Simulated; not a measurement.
## Relaxing VH₂

Computed with DFT PBE, scalar-relativistic, plane waves, PAW. Settings: 420 eV cutoff, 12×12×8 k-mesh, Gaussian smearing of 0.10 eV, no spin polarisation.

What was changed: biaxial strain in the a-b plane, c and atoms relaxed: +1.0 %.

Input:

```yaml
crystal:
  lattice:
    - [2.1261082162, 2.1261082162, 0.0]
    - [-2.1261082162, 2.1261082162, 0.0]
    - [0.0, 0.0, 4.1848545879]
  atoms:
    - { symbol: V, position: [0.0, 0.0, 0.0] }
    - { symbol: V, position: [0.5, 0.5, 0.5] }
    - { symbol: H, position: [0.0, 0.5, 0.75] }
    - { symbol: H, position: [0.5, 0.0, 0.75] }
    - { symbol: H, position: [0.5, 0.0, 0.25] }
    - { symbol: H, position: [0.0, 0.5, 0.25] }
basis:
  ecutwfc: 420
kpoints:
  mp_grid: { grid: [12, 12, 8] }
hamiltonian:
  xc: pbe
scf:
  occupations: { method: gaussian, width: 0.1 }
output:
  forces: true
  stress: true
  eigenvalues: true
relax:
  adjacent_minimum: "off"
  f_tol: 0.008
  max_steps: 40
  cell: { stress_tol: 0.05, fix: [a, b, gamma] }
```

F is the free energy. Steps run on the plane waves of an earlier cell, but the last one, and at times one on the way, on a freshly chosen basis, so a repeated geometry can differ a little in energy. The held parts of the cell keep their stress, so P needn't end at zero.

Steps:

```json
{"step": "1", "F − F(1) (eV)": "0.0000", "largest force component (eV/Å)": "0.000", "V (Å³/atom)": "6.306", "P (GPa)": "-2.38"}
{"step": "2", "F − F(1) (eV)": "-0.0003", "largest force component (eV/Å)": "0.000", "V (Å³/atom)": "6.289", "P (GPa)": "-1.95"}
{"step": "3", "F − F(1) (eV)": "-0.0003", "largest force component (eV/Å)": "0.000", "V (Å³/atom)": "6.293", "P (GPa)": "-2.03"}
{"step": "4", "F − F(1) (eV)": "-0.0001", "largest force component (eV/Å)": "0.000", "V (Å³/atom)": "6.293", "P (GPa)": "-2.04"}
```

Relaxed structure:

```
CELL_PARAMETERS angstrom
2.12611 2.12611 0.00000
-2.12611 2.12611 0.00000
0.00000 0.00000 4.17624
ATOMIC_POSITIONS crystal
V 0.00000 0.00000 0.00000
V 0.50000 0.50000 0.50000
H 0.00000 0.50000 0.75000
H 0.50000 0.00000 0.75000
H 0.50000 0.00000 0.25000
H 0.00000 0.50000 0.25000
```

It takes space group I4/mmm (No. 139, tetragonal). Conventional cell: a = 3.007 Å, b = 3.007 Å, c = 4.176 Å, α = 90.00°, β = 90.00°, γ = 90.00°. Around V (site symmetry 4/mmm) lie 8 H at 1.83 Å. Around H (site symmetry -4m2) lie 4 V at 1.83 Å and 6 H at 2.09 to 2.13 Å.

The run converged. The run took of the order of 28 core-seconds.